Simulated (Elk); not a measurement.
Band structure of Sc

```xyz
4
Lattice="-3.0880 3.0880 2.7062 3.0880 -3.0880 2.7062 3.0880 3.0880 -2.7062" Properties=species:S:1:pos:R:3 pbc="T T T"
Sc    2.0768    1.0112    0.0000
Sc    1.0112    4.0992    0.0000
Sc    2.0768   -1.0112    2.7062
Sc    1.0112    2.0768    2.7062
```

Atoms are numbered in the order listed.

Structure from Materials Project entry mp-567308 (possibly hypothetical), not relaxed further.

These are results of DFT, PBE, all-electron APW+lo, Dirac cores, scalar-relativistic bands in Elk 11.2.3 with local patches, not measurements.

The runs use a Γ-centred 7×7×7 k mesh, Fermi–Dirac smearing of 0.0544 eV, R·Kmax = 8 on the mean sphere radius, lmax = 10, no spin polarisation; no run of a second program bears this one out, and levels, gaps and moments can depend on Elk's basis and start.

Points in fractions of the reciprocal vectors of this cell: Γ (0, 0, 0), X (0, 0, 0.5), M (-0.5, 0.5, 0.5), Z (0.442, 0.442, -0.442), Z0 (-0.442, 0.558, 0.442), P (0.25, 0.25, 0.25). The path joins them by straight lines in the order Γ–X–M–Γ–Z–Z0–M–X–P; legs that retrace an earlier one aren't tabulated. Energies are in eV from the Fermi level.

(1) Is there a gap?

(2) List the levels between -5 and 5 eV at the symmetry points.

## Answers

(1) none: bands cross the Fermi level, a metal.

(2) 
Γ: -4.90, -0.84, -0.65, -0.39, -0.32 (×2), 0.27, 0.97 (×2), 1.38 (×2), 1.41, 2.02, 2.08, 2.71, 2.73 (×2), 3.29, 3.64 (×2), 3.72
X: -3.08, -2.55, -0.54, -0.47, -0.45, -0.44, -0.35, 1.03, 1.06, 1.18, 1.44, 1.82, 2.01, 2.02, 2.13, 2.68, 2.70, 2.73, 3.58, 4.03, 4.04, 4.23
M: -1.74 (×2), -1.57, -1.03, -0.82, 0.23, 0.53, 0.67 (×2), 0.98, 1.14, 1.40, 1.79 (×2), 2.11, 2.52, 3.07 (×2), 3.48, 3.68, 3.80 (×2), 4.49, 4.50 (×2)
Z: -1.72, -1.69 (×2), -1.07, -0.81, 0.28, 0.45, 0.67 (×2), 0.97, 1.26, 1.46, 1.75 (×2), 2.01, 2.65, 3.05 (×2), 3.38, 3.69, 3.85 (×2), 4.49 (×2), 4.59
Z0: -1.72, -1.69 (×2), -1.07, -0.81, 0.28, 0.45, 0.67 (×2), 0.97, 1.26, 1.46, 1.75 (×2), 2.01, 2.65, 3.05 (×2), 3.38, 3.69, 3.85 (×2), 4.49 (×2), 4.59
P: -2.00 (×2), -1.73 (×2), -0.09 (×2), 0.35 (×2), 0.94 (×2), 1.42 (×2), 1.81 (×2), 2.96 (×2), 3.16 (×2), 3.32 (×2), 4.06 (×2), 4.22 (×2)

Time and hardware: the Elk run behind this (4 atoms in its input) took 2.4 min (wall time) on one thread (processor not recorded).
